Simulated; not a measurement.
Trial inputs on Rb

The reference input for the program (plane-wave DFT with PAW):

```yaml
crystal:
  lattice:
    - [2.5376398721, 1.4651070633, 12.68890181]
    - [-2.5376398721, 1.4651070633, 12.68890181]
    - [0.0, -2.9302141265, 12.68890181]
  atoms:
    - { symbol: Rb, position: [0.0, 0.0, 0.0] }
    - { symbol: Rb, position: [0.77762239, 0.77762239, 0.77762239] }
    - { symbol: Rb, position: [0.22237761, 0.22237761, 0.22237761] }
basis:
  ecutwfc: 420
kpoints:
  mp_grid: { grid: [3, 3, 3] }
hamiltonian:
  xc: pbe
scf:
  occupations: { method: gaussian, width: 0.1 }
output:
  forces: true
  stress: true
  eigenvalues: true
```

Command:

```bash
dft run input.yaml --threads 1 --pin off --max-ram 1331MiB --backend cpu --events-out ev --progress --plain --runs-dir out
```

The run converges in 7 SCF iterations on 6 irreducible k-points: pressure -0.13 GPa, largest force 0.003 eV/Å, no gap.

The inputs are trials, many of them unsound on purpose. Their numbers show the effect of the settings and aren't properties of the material. Each trial's input is given as a difference from the reference's; energies are extrapolated to zero smearing where there is one, and pressure is positive in compression. Charged cells sit in a uniform background, and their pressures hang on that convention.

Question: Trial 1:

```diff
+total_charge: 2
 hamiltonian:
-  xc: pbe
+  xc: lda
```

What does the program give?

Answer: The run converges in 10 SCF iterations on 6 irreducible k-points: pressure 1.14 GPa (with the neutralising background of the charged cell), no gap.

Question: Trial 2:

```diff
 crystal:
   atoms:
-    - { symbol: Rb, position: [0.22237761, 0.22237761, 0.22237761] }
+    - { symbol: Xx, position: [0.222378, 0.222378, 0.222378] }
 hamiltonian:
-  xc: pbe
+  xc: rpbe
 scf:
+  max_iter: 59
```

What happens?

Answer: The program refuses the input:

```text
Error: YAML parse error: error: line 9 column 17: `Xx` is not an element symbol (H … Og, case-exact)
```

Next try, with these keys changed back:

```diff
 crystal:
   atoms:
-    - { symbol: Xx, position: [0.222378, 0.222378, 0.222378] }
+    - { symbol: Rb, position: [0.22237761, 0.22237761, 0.22237761] }
```

The run converges in 6 SCF iterations on 6 irreducible k-points: pressure 0.13 GPa, largest force 0.004 eV/Å, no gap. Forces of RPBE on these PAW sets can be off by 10 %.

Question: Trial 3:

```diff
 kpoints:
-  mp_grid: { grid: [3, 3, 3] }
+  mp_grid: { grid: [1, 1, 4], shift: [0, 0, 0.5] }
```

What happens?

Answer: The run converges in 10 SCF iterations on 2 irreducible k-points: energy 274 meV per atom below the reference, pressure -0.27 GPa, largest force 0.009 eV/Å, no gap. It warns that the mesh lowers the symmetry.

Question: Trial 4:

```diff
 basis:
+  ecutrho_ratio: 10
 scf:
+  n_extra_bands: 2
```

How does this run end?

Answer: The run converges in 7 SCF iterations on 6 irreducible k-points: the reference's energy to 0.01 meV per atom, pressure -0.13 GPa, largest force 0.003 eV/Å, no gap.

Question: Trial 5:

```diff
 crystal:
   lattice:
-    - [2.5376398721, 1.4651070633, 12.68890181]
-    - [-2.5376398721, 1.4651070633, 12.68890181]
-    - [0.0, -2.9302141265, 12.68890181]
+    - [-2.5376398721, 1.4651070633, 12.68890181]
+    - [2.5376398721, 1.4651070633, 12.68890181]
+    - [0.0, -2.9302141265, 12.68890181]
 basis:
-  ecutwfc: 420
+  ecutwfc: "9 Ha"
 hamiltonian:
+  dispersion: d4
 scf:
+  mixing: { algorithm: msr1, beta: 0.5 }
+  convergence: { dr2_threshold: "1e-3 eV" }
+  max_iter: 62
+relax:
+  adjacent_minimum: "off"
+  f_tol: 0.02
+md:
+  timestep: 2.0
+  n_steps: 6
+  ensemble: nvt_nose_hoover
+  temperature: 1200
+  initial_velocities: maxwell_boltzmann
+  seed: 8
```

What happens?

Answer: The program refuses the input:

```text
Error: YAML parse error: relax, md: an input makes one kind of run: give each of these sections an input of its own (the manual's quickstart, § A run on a saved structure, says how one follows another)
```

Next try, with these keys changed back:

```diff
-relax:
-  adjacent_minimum: "off"
-  f_tol: 0.02
-md:
-  timestep: 2.0
-  n_steps: 6
-  ensemble: nvt_nose_hoover
-  temperature: 1200
-  initial_velocities: maxwell_boltzmann
-  seed: 8
```

The run converges in 6 SCF iterations on 6 irreducible k-points: pressure -0.26 GPa (unreliable at so low a cutoff), largest force 0.003 eV/Å (unreliable too), no gap. It warns that the cutoff lies under the recommended one, 420 eV for these potentials; that the SCF threshold is loose for the forces; that the SCF threshold is loose for the stress.

Question: Trial 6:

```diff
 crystal:
+  symmetry: { tolerance: 0.01 }
 basis:
-  ecutwfc: 420
+  ecutwfc: 170
 scf:
-  occupations: { method: gaussian, width: 0.1 }
+  occupations: { method: methfessel_paxton, width: "0.01 Ry" }
+  lower_state_search: standard
```

How does this run end?

Answer: The run converges in 7 SCF iterations on 6 irreducible k-points: energy 438 meV per atom above the reference, pressure -0.14 GPa (unreliable at so low a cutoff), largest force 0.003 eV/Å (unreliable too), no gap. It warns that the cutoff lies under the recommended one, 420 eV for these potentials.

Wall time of the runs with 3 atoms in the input, where recorded: PBE+D4 single point, 5.5 s; LDA single point, 6.1 s; PBE single point (4 runs), 2.5 to 9.4 s each; RPBE single point, 9 s. They ran on one thread (processor not recorded). This isn't a like-for-like benchmark. The program was a development build.
